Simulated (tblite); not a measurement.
# How the settings of tblite move a run on PbS

Simulated with tblite 0.8.0. This is a test of settings. The cell began as a database structure and was relaxed with r2SCAN+rVV10 in plane waves (unnamed code). All runs are without spin polarisation.

It is tetragonal, I4/mmm (No. 139); a = 4.198 Å, c = 5.956 Å in the conventional setting, 26.24 Å³ an atom. Around Pb lie 6 S at 2.97–2.98 Å; around S lie 6 Pb at 2.97–2.98 Å.

The base run uses GFN2-xTB on a cluster of 32 atoms.

```python
import json
from ase import Atoms
from ase.build import make_supercell
from ase.units import Bohr, GPa, Hartree
from tblite.interface import Calculator

atoms = Atoms(['Pb', 'Pb', 'S', 'S'],
              cell=[[5.95559265, 0.0, 0.0], [0.0, 2.96854404, 2.96854407], [0.0, -2.96854404, 2.96854407]],
              scaled_positions=[[0.749894482, 0.260518524, 0.760518524], [0.250105518, 0.760518524, 0.260518524], [0.749662108, 0.760481476, 0.260481476], [0.250337892, 0.260481476, 0.760481476]],
              pbc=True)
cluster = make_supercell(atoms, [[0, 2, 0], [0, 0, 2], [2, 0, 0]])
calc = Calculator('GFN2-xTB', cluster.numbers, cluster.positions / Bohr, lattice=cluster.cell[:] / Bohr, periodic=cluster.pbc)
calc.set('temperature', 0.02 / Hartree)
calc.set('max-iter', 150)
res = calc.singlepoint()
levels = res.get('orbital-energies') * Hartree
nv = round(res.get('orbital-occupations').sum() / 2)
cells = len(cluster) // len(atoms)
out = {'energy_per_cell': res.get('energy') * Hartree / cells, 'homo': levels[nv - 1], 'lumo': levels[nv],
       'stress': (-res.get('virial') * Hartree / cluster.get_volume() / GPa).tolist(), 'charges': res.get('charges')[:len(atoms)].tolist(), 'electrons': 2 * nv / cells}
json.dump(out, open('results.json', 'w'))
for key, value in out.items():
    print(key, value)
```

Command: `python run.py`. It took 1.6 s on 1 thread of Arm Neoverse V2, on a shared host, peak memory 0.096 GiB.

It converged with a gap of 0.77 eV and a pressure of -0.70 GPa (positive in compression). xTB was fitted to molecules, so gaps, charges and pressures of solids can be far off.

Each further run moved one setting: temperature (electronic temperature in eV); accuracy (scale of the thresholds); charge (charge of the whole cluster); cluster (size of the cluster in conventional cells). Changes are from the base run, which isn't itself converged in every setting; energies of another Hamiltonian, functional, basis or charge aren't compared, and those at a high electronic temperature are mostly its entropy term.

| setting | how it ended | gap change (eV) | energy change (meV/atom) | pressure change (GPa) | time (s) |
| --- | --- | --- | --- | --- | --- |
| temperature = 0.1 | converged | 0.02 | -1.0 | 0.01 | 1.6 |
| accuracy = 0.01 | converged | 0.00 | 0.0 | 0.00 | 1.6 |
| accuracy = 10.0 | converged | 0.00 | 0.0 | 0.00 | 1.5 |
| charge = 2.0 (poor on purpose) | converged | – | – | – | 1.6 |
| cluster = 1x1x1 (poor on purpose) | converged | 6.51 | -1416.3 | -8.60 | 0.65 |
| cluster = 3x3x3 | converged | 2.31 | -507.3 | -4.52 | 5.2 |

accuracy = 0.01 changes nothing that matters here. accuracy = 10.0 changes nothing that matters here.

Spin-orbit coupling is left out; in compounds of Pb, Bi, Tl or Hg it can lower a gap by up to about 1 eV, split its edges or invert the bands.
